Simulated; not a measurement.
# MoIr: how well frozen cores do

Does the method matter for MoIr? The same cell, functional and mesh are run with LAPW, all electrons, PAW on the default files and datasets made for this crystal.

Method: DFT PBE, scalar-relativistic.

## 1. The starting structure

It takes space group Pmma (No. 51, orthorhombic). Conventional cell: a = 4.429 Å, b = 2.752 Å, c = 4.804 Å, α = 90.00°, β = 90.00°, γ = 90.00°. Mo (site symmetry mm2) has 8 Ir at 2.73 to 2.77 Å and 4 Mo at 2.73 to 2.75 Å as nearest neighbours. Ir (site symmetry mm2) has 8 Mo at 2.73 to 2.77 Å and 4 Ir at 2.73 to 2.75 Å as nearest neighbours.

As a file:

```xyz
4
Lattice="4.4290 0.0000 0.0000 0.0000 2.7520 0.0000 0.0000 0.0000 4.8040" Properties=species:S:1:pos:R:3 pbc="T T T"
Mo    1.1073    0.0000    0.8023
Mo    3.3218    0.0000    4.0017
Ir    1.1073    1.3760    3.2043
Ir    3.3218    1.3760    1.5997
```

The geometry is a database entry used as it stands. It may stem from high pressure or temperature, or be incomplete, so it serves as a test cell.

Atoms are numbered in the order of the input: Mo1, Mo2, Ir3, Ir4.

## 2. LAPW, all electrons

Input file input.yaml:

```yaml
crystal:
  lattice:
    - [4.429, 0.0, 0.0]
    - [0.0, 2.752, 0.0]
    - [0.0, 0.0, 4.804]
  atoms:
    - { symbol: Mo, position: [0.25, 0.0, 0.167] }
    - { symbol: Mo, position: [0.75, 0.0, 0.833] }
    - { symbol: Ir, position: [0.25, 0.5, 0.667] }
    - { symbol: Ir, position: [0.75, 0.5, 0.333] }
kpoints:
  mp_grid: { grid: [8, 13, 8] }
  band_path:
    path:
      - [0.0, 0.0, 0.0]
      - [0.5, 0.0, 0.0]
      - [0.5, 0.5, 0.0]
      - [0.0, 0.5, 0.0]
      - [0.0, 0.0, 0.0]
      - [0.0, 0.0, 0.5]
      - [0.5, 0.0, 0.5]
      - [0.5, 0.5, 0.5]
      - [0.0, 0.5, 0.5]
    npoints: 8
scf:
  occupations: { method: fermi_dirac, width: 0.03 }
hamiltonian:
  xc: pbe
  pseudopotentials: { kind: all_electron, lapw: { basis_error: 0.001 } }
output:
  forces: true
  stress: true
  eigenvalues: true
  populations: true
  dos: { projected: true, de: 0.2, e_range: [-14, 8] }
```

Launch:

```bash
$ dft run input.yaml --threads 1 --pin off --max-ram 3072MiB --backend cpu --events-out ev --progress --plain --runs-dir out
```

What it wrote:

```text
Mo: projections on atomic orbitals take those of the free atom 1s2 2s2 2p6 3s2 3p6 3d10 4s2 4p6 4d5 5s1, of charge +0.00 (hamiltonian.pseudopotentials.projection_atoms)
Ir: projections on atomic orbitals take those of the free atom 1s2 2s2 2p6 3s2 3p6 3d10 4s2 4p6 4d10 4f14 5s2 5p6 5d7 6s2, of charge +0.00 (hamiltonian.pseudopotentials.projection_atoms)
LAPW: plane waves up to 8.540 Å⁻¹, error target 1.0e-3 eV per atom; small_component_spin mean_spin; Mo in spheres of 1.359 Å, 30 of its electrons in bands, Dirac shells []; Ir in spheres of 1.367 Å, 41 of its electrons in bands, Dirac shells []
Engine: dft
Pseudopotentials: kind: all_electron
Pseudopotential: Mo, LAPW, valence charge 30, Koelling and Harmon's equation, gaussian nucleus
Pseudopotential: Ir, LAPW, valence charge 41, Koelling and Harmon's equation, gaussian nucleus
Functional definition: PBE
  parameter kappa = 0.804
  parameter beta = 0.06672455060314922
  exchange = pbe_x(kappa = kappa, mu = beta*pi^2/3)
  correlation = pbe_c(beta = beta)
Crystal: 4 atoms, lattice volume = 58.554 Å³
Basis set: ecut = 277.8840857005731 eV, 627 PW (Γ), exchange–correlation at level 2
Bands: 86, of which v1, the nominal top of the filled ones, is band 71 counted from 1 (70 counted from 0)
Symmetry: 8 space group operations
Space group: Pmma (ITA 51), of the structure as read, at distance tolerance 3.9e-5 Å
k-points: 175 of 832
Non-local potential: Mo, projectors of the file, none
Non-local potential: Ir, projectors of the file, none
Initial density: superposition of atomic densities (chi_scale 0.1, normalization cell, long waves kept (reshape's long-wave potential 0.00 eV rms))
Initial wavefunctions: plane waves of lowest kinetic energy (no species holds an atomic orbital)
Functional: x = pbe(κ = 0.804, μ = 0.2195149727645171), c = pbe(β = 0.06672455060314922)
iter 1 solved again at ethr=4.27e-3 eV; its pass at ethr=1.00e-1 eV (dr2=6.06e0 eV) is discarded
SCF iter   1: F=—  HF=-1190411.576907 eV  |F-HF|=—  |Δ(HF+E_count)|=         —  Δρ=7.52e-2  dr2=6.06e0  ethr=4.27e-3  ⟨swp⟩=2.0  Hψ=91661  notcnv=0
preconditioner: auto → Kerker (q_TF=auto, 3.162 Å⁻¹)  [metal: Δε(μ)=0.007 eV  Ē_g=10.785 eV  σ=0.030 eV  W_gap=0.06  n_scr=38 (ndim 8)  ℏωp=26.6 eV  f_vac=0.000  D(μ)=2.42/eV (n_scr^D=20)]
SCF iter   2: F=—  HF=-1190409.998274 eV  |F-HF|=—  |Δ(HF+E_count)|=    1.58e0  Δρ=5.08e-2  dr2=3.65e0  ethr=4.27e-3  ⟨swp⟩=2.5  Hψ=41821  notcnv=0
SCF iter   3: F=—  HF=-1190409.151972 eV  |F-HF|=—  |Δ(HF+E_count)|=   8.46e-1  Δρ=2.95e-2  dr2=9.04e-1  ethr=2.57e-3  ⟨swp⟩=2.0  Hψ=42425  notcnv=0
SCF iter   4: F=—  HF=-1190408.959917 eV  |F-HF|=—  |Δ(HF+E_count)|=   1.92e-1  Δρ=1.25e-2  dr2=1.33e-1  ethr=6.37e-4  ⟨swp⟩=2.0  Hψ=46306  notcnv=0
SCF iter   5: F=—  HF=-1190408.945925 eV  |F-HF|=—  |Δ(HF+E_count)|=         —  Δρ=4.67e-3  dr2=2.06e-2  ethr=9.37e-5  ⟨swp⟩=2.0  Hψ=45113  notcnv=0
the basis was enlarged: its passes take 960.9 KiB over the memory plan, 1 of 1 planned eigensolver slots
SCF iter   6: F=—  HF=-1190408.944570 eV  |F-HF|=—  |Δ(HF+E_count)|=   1.35e-3  Δρ=1.88e-3  dr2=3.65e-3  ethr=1.45e-5  ⟨swp⟩=2.0  Hψ=44079  notcnv=0
SCF iter   7: F=—  HF=-1190408.944572 eV  |F-HF|=—  |Δ(HF+E_count)|=   1.40e-6  Δρ=1.17e-3  dr2=1.98e-3  ethr=2.57e-6  ⟨swp⟩=2.0  Hψ=44074  notcnv=0
SCF iter   8: F=—  HF=-1190408.944268 eV  |F-HF|=—  |Δ(HF+E_count)|=   3.03e-4  Δρ=3.82e-4  dr2=2.01e-4  ethr=1.39e-6  ⟨swp⟩=2.0  Hψ=44071  notcnv=0
iter 9 solved again at ethr=3.98e-9 eV; its pass at ethr=1.42e-7 eV (dr2=5.64e-6 eV) is discarded
SCF iter   9: F=—  HF=-1190408.944248 eV  |F-HF|=—  |Δ(HF+E_count)|=   2.05e-5  Δρ=6.31e-5  dr2=5.64e-6  ethr=3.98e-9  ⟨swp⟩=2.0  Hψ=74774  notcnv=0
SCF iter  10: F=—  HF=-1190408.944247 eV  |F-HF|=—  |Δ(HF+E_count)|=   4.43e-7  Δρ=3.60e-5  dr2=1.17e-6  ethr=3.97e-9  ⟨swp⟩=2.0  Hψ=44073  notcnv=0
SCF iter  11: F=-1190408.944247 eV  HF=-1190408.944247 eV  |F-HF|=9.20e-8  |Δ(HF+E_count)|=   5.21e-7  Δρ=8.34e-6  dr2=7.26e-8  ethr=8.20e-10  ⟨swp⟩=2.0  Hψ=44073  notcnv=0
SCF 1 converged in 11 iterations: F = -1190408.944247 eV  dr2 = 7.26e-8
NSCF: frozen V_eff on 65 k-points
SCF converged after 11 iterations
Free energy (F): -1190408.944247 eV
Harris-Foulkes:  -1190408.944247 eV  (|F-HF|=9.20e-8)
Internal energy: -1190408.937352 eV  (E = F + TS)
E sigma→0 (E₀):  -1190408.940799 eV
Entropy (-TS):   -0.006895 eV (-1.724 meV/atom)
Fermi energy:    27.579704 eV
--- Per-component energies (eV) ---
  E_band       = -13940.252049
  E_kinetic    = 1326017.351627
  E_xc         = -25694.561902
  E_electrostatic = -2490731.727076  (all electrons and nuclei)
  E_smearing   = -0.006895  (= −TS)
  E_closure    = 0.000000  (closes the sum)
  E_atoms      = -1190367.332870  (free atoms, spherical and without spin; not in F)
  Σ components = -1190408.944247   (vs F -1190408.944247, Δ=0.00e0)
  Basis errors (estimates in eV, not in F): energy 1.8e-4 per atom: plane waves 1.4e-4 (6.9e-5 summed), levels above the bands 1.2e-191, relativity 7.4e-8, radial functions 4.5e-5, core shells 3.2e-7; eigenvalues (radial functions only) 2.2e-6; not estimated: angular momenta, meshes, grids; target (lapw.basis_error) 1.0e-3; muffin-tin radii Mo 1.359 Å, Ir 1.367 Å
--- Forces (eV/Å), atoms counted from 1 ---
  atom   1  Mo     0.00000000     0.00000000     0.20739733
  atom   2  Mo     0.00000000     0.00000000    -0.20739733
  atom   3  Ir     0.00000000     0.00000000     0.66759396
  atom   4  Ir     0.00000000     0.00000000    -0.66759396
  max |Σ_I F_I| component: 0.00e0 eV/Å
--- Stress (GPa, compression-positive) ---
        6.295217       0.000000       0.000000
        0.000000       6.534921       0.000000
        0.000000       0.000000       7.840601
  P = ⅓ Tr σ = 6.8902 GPa (68.902 kbar)
--- Band table (eV; the first three rows and the last of 175) ---
  k-point 0: bands = ["-348.0451", "-348.0451", "-348.0397", "-348.0397", "-348.0224", "-348.0224", "-257.3463", "-257.3463", "-257.3203", "-257.3203", "-257.3091", "-257.3091", "-257.3046", "-257.3046", "-257.2959", "-257.2959", "-189.9317", "-189.9317", "-189.9243", "-189.9243", "-189.9209", "-189.9209", "-189.9085", "-189.9085", "-189.9018", "-189.9018", "-64.6288", "-64.6086", "-33.3051", "-33.1923", "-29.0089", "-29.0079", "-29.0036", "-29.0009", "-28.9937", "-28.9933", "-28.9889", "-28.9881", "-28.9859", "-28.9847", "-28.9699", "-28.9685", "-28.9624", "-28.9621", "-21.6333", "-21.5532", "-21.4407", "-21.3858", "-21.3445", "-21.3095", "-7.6138", "-7.4980", "-7.2309", "-7.0306", "-6.9198", "-6.8352", "18.6427", "20.9833", "21.4615", "22.0781", "22.1220", "24.9296", "25.0459", "25.2702", "25.2713", "25.6084", "25.9575", "26.2401", "26.4176", "26.5724", "26.7020", "27.1391", "28.5526", "30.0431", "30.1447", "30.5015", "31.0100", "31.1341", "32.6528", "34.0346", "36.2091", "39.0580", "39.4040", "39.9033", "41.0006", "41.0027"]
  k-point 1: bands = ["-348.0451", "-348.0451", "-348.0397", "-348.0397", "-348.0224", "-348.0224", "-257.3463", "-257.3463", "-257.3203", "-257.3203", "-257.3091", "-257.3091", "-257.3046", "-257.3046", "-257.2959", "-257.2959", "-189.9317", "-189.9317", "-189.9243", "-189.9243", "-189.9209", "-189.9209", "-189.9085", "-189.9085", "-189.9018", "-189.9018", "-64.6288", "-64.6087", "-33.3053", "-33.1925", "-29.0089", "-29.0079", "-29.0036", "-29.0009", "-28.9937", "-28.9933", "-28.9889", "-28.9881", "-28.9859", "-28.9847", "-28.9699", "-28.9685", "-28.9624", "-28.9621", "-21.6329", "-21.5518", "-21.4397", "-21.3863", "-21.3444", "-21.3096", "-7.6138", "-7.4997", "-7.2374", "-7.0309", "-6.9204", "-6.8352", "18.7851", "21.0757", "21.5281", "22.0933", "22.2269", "24.7566", "24.9715", "25.3774", "25.4247", "25.5965", "26.0517", "26.1503", "26.2105", "26.5004", "26.6716", "27.0163", "27.9054", "30.1687", "30.2836", "30.7505", "30.9048", "31.1420", "31.4687", "35.3833", "36.0659", "38.8621", "39.0580", "40.3083", "41.1474", "41.5210"]
  k-point 2: bands = ["-348.0451", "-348.0451", "-348.0397", "-348.0397", "-348.0224", "-348.0224", "-257.3463", "-257.3463", "-257.3203", "-257.3203", "-257.3091", "-257.3091", "-257.3046", "-257.3046", "-257.2959", "-257.2959", "-189.9317", "-189.9317", "-189.9243", "-189.9243", "-189.9209", "-189.9209", "-189.9085", "-189.9085", "-189.9018", "-189.9018", "-64.6288", "-64.6087", "-33.3058", "-33.1928", "-29.0089", "-29.0079", "-29.0036", "-29.0009", "-28.9937", "-28.9933", "-28.9889", "-28.9881", "-28.9859", "-28.9847", "-28.9699", "-28.9685", "-28.9624", "-28.9621", "-21.6318", "-21.5487", "-21.4373", "-21.3873", "-21.3440", "-21.3099", "-7.6137", "-7.5038", "-7.2534", "-7.0315", "-6.9218", "-6.8352", "19.1858", "21.2600", "21.7231", "22.1396", "22.5304", "24.2723", "25.0899", "25.4080", "25.4458", "25.6778", "25.8233", "26.0362", "26.3081", "26.3122", "26.5402", "26.6281", "27.2812", "29.7230", "30.0349", "30.1437", "30.2232", "31.1618", "32.3250", "35.8434", "37.1885", "38.1465", "38.8668", "41.3621", "41.5719", "42.3581"]
  k-point 174: bands = ["-348.0451", "-348.0451", "-348.0397", "-348.0397", "-348.0224", "-348.0224", "-257.3463", "-257.3463", "-257.3203", "-257.3203", "-257.3091", "-257.3091", "-257.3046", "-257.3046", "-257.2959", "-257.2959", "-189.9317", "-189.9317", "-189.9243", "-189.9243", "-189.9209", "-189.9209", "-189.9085", "-189.9085", "-189.9018", "-189.9018", "-64.6007", "-64.6007", "-33.1471", "-33.1471", "-29.0137", "-29.0137", "-29.0006", "-29.0006", "-28.9914", "-28.9914", "-28.9883", "-28.9883", "-28.9844", "-28.9844", "-28.9696", "-28.9696", "-28.9627", "-28.9627", "-21.6877", "-21.6877", "-21.5690", "-21.5690", "-21.3608", "-21.3608", "-7.7349", "-7.7349", "-7.4905", "-7.4905", "-7.0081", "-7.0081", "21.3007", "21.3007", "21.5404", "21.5404", "23.1827", "23.1827", "23.1839", "23.1839", "26.5220", "26.5220", "27.7144", "27.7144", "28.0087", "28.0087", "28.6161", "28.6161", "29.8068", "29.8068", "30.9515", "30.9515", "31.5570", "31.5570", "31.9748", "31.9748", "36.5565", "36.5565", "39.4414", "39.4414", "43.0617", "43.0617"]
--- Löwdin populations: 4 sites ---
  site symbol       q [e]
     0     Mo     42.0806
     1     Mo     42.0806
     2     Ir     76.6875
     3     Ir     76.6875
  spilling = 0.001949 (of n_electrons = 238.000000)
```

It took 7 min on 1 thread, shared host.

Result: pressure 6.89 GPa; no gap; largest force 0.668 eV/Å.

Levels at the path's labelled points, in eV from the Fermi level:

```csv
point,band 69,band 70,band 71,band 72,band 73,band 74,band 75
Γ,-1.16,-1.01,-0.88,-0.44,0.97,2.46,2.56
X,-0.85,-0.85,0.74,0.74,1.57,1.57,2.03
S,-1.33,-1.33,-0.03,-0.03,1.99,1.99,3.53
Y,-1.15,-0.82,-0.11,1.41,1.96,2.15,3.32
Γ,-1.16,-1.01,-0.88,-0.44,0.97,2.46,2.56
Z,-1.26,-1.11,-0.83,-0.81,-0.75,0.89,1.22
U,-1.64,-1.64,-0.85,-0.85,1.30,1.30,1.73
R,0.45,0.45,1.20,1.20,2.11,2.11,3.44
T,-1.00,-0.41,1.90,2.22,2.36,3.40,3.68
```

States per cell, counted by energy window (eV from the Fermi level, on a grid of 0.20 eV):

```csv
from,to,total,Ir 5d,Mo 4d,Ir 6s
-10,-9,0.00,0.00,0.00,0.00
-9,-8,0.11,0.00,0.00,0.05
-8,-7,0.41,0.02,0.02,0.20
-7,-6,1.57,0.39,0.41,0.53
-6,-5,4.19,2.29,1.24,0.34
-5,-4,4.76,3.00,1.28,0.12
-4,-3,4.10,2.62,1.15,0.10
-3,-2,5.05,3.04,1.64,0.14
-2,-1,4.96,2.42,2.14,0.12
-1,0,4.56,1.67,2.40,0.10
0,1,2.22,0.72,1.25,0.04
1,2,3.16,1.11,1.87,0.06
2,3,4.47,1.32,2.89,0.10
3,4,3.48,0.74,2.29,0.17
4,5,1.19,0.16,0.48,0.16
```

(Continued in part 2 of 2.)
